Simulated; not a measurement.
**PdGe (Pnma): other levels of theory at one geometry**

Task: rerun one cell of PdGe (Pnma) with changes to spin–orbit coupling, and weigh what each level gives against its time.

Computed with an electronic-structure code (DFT at several levels, plane waves, PAW, unless a step's input says otherwise).

## Step 1: The starting structure

It takes space group Pnma (No. 62, orthorhombic). Conventional cell: a = 5.882 Å, b = 3.553 Å, c = 6.346 Å, α = 90.00°, β = 90.00°, γ = 90.00°. Around Ge (site symmetry m) lie 6 Pd at 2.52 to 2.68 Å. Around Pd (site symmetry m) lie 6 Ge at 2.52 to 2.68 Å.

As a file:

```
CELL_PARAMETERS angstrom
5.88179 0.00000 0.00000
0.00000 3.55270 0.00000
0.00000 0.00000 6.34636
ATOMIC_POSITIONS crystal
Ge 0.81373 0.75000 0.57689
Ge 0.18627 0.25000 0.42311
Ge 0.68627 0.25000 0.07689
Ge 0.31373 0.75000 0.92311
Pd 0.99688 0.75000 0.19046
Pd 0.00312 0.25000 0.80954
Pd 0.50312 0.25000 0.69046
Pd 0.49688 0.75000 0.30954
```

This cell comes from an earlier session at PBE: 16.577 Å³/atom at 0.02 GPa, on a 6×10×6 mesh, a metal on this mesh.

Levels to run: PBE+SOC. Hardware: 4 threads of Intel Xeon at 2.70GHz, shared host.

## Step 2: PBE+SOC

input.yaml reads:

```yaml
crystal:
  lattice:
    - [5.8817874245, 0.0, 0.0]
    - [0.0, 3.5527046886, 0.0]
    - [0.0, 0.0, 6.3463580636]
  atoms:
    - { symbol: Ge, position: [0.8137310681, 0.75, 0.5768884364] }
    - { symbol: Ge, position: [0.1862689319, 0.25, 0.4231115636] }
    - { symbol: Ge, position: [0.6862689319, 0.25, 0.0768884364] }
    - { symbol: Ge, position: [0.3137310681, 0.75, 0.9231115636] }
    - { symbol: Pd, position: [0.9968813377, 0.75, 0.1904576755] }
    - { symbol: Pd, position: [0.0031186623, 0.25, 0.8095423245] }
    - { symbol: Pd, position: [0.5031186623, 0.25, 0.6904576755] }
    - { symbol: Pd, position: [0.4968813377, 0.75, 0.3095423245] }
basis:
  ecutwfc: 420
  ecutrho_ratio: 4
kpoints:
  mp_grid: { grid: [6, 10, 6] }
hamiltonian:
  xc: pbe
scf:
  occupations: { method: gaussian, width: 0.05 }
output:
  forces: true
  stress: true
  eigenvalues: true
  populations: true
  dos: { projected: true, de: 0.02 }
magnetization:
  noncollinear: true
  spin_orbit: true
```

Launch:

```console
> dft run input.yaml --threads 4 --pin off --max-ram 10240MiB --backend cpu --events-out ev --progress --plain --runs-dir out
```

Q: Predict the outcome of this session. Wanted: for each run, pressure.

**Answer**, as computed:

| level | mesh | gap on the mesh (eV) | pressure (GPa) | time |
| --- | --- | --- | --- | --- |
| PBE | 6×10×6 | metal | 0.0 | 1.8 min* |
| PBE+SOC | 6×10×6 | metal | 0.0 | 2.8 min* |

Times are on 4 threads of Intel Xeon at 2.70GHz, shared host. * Includes bands or densities of states.

Every level gives a metal. Total energies of different levels have different zeros and can't be compared.
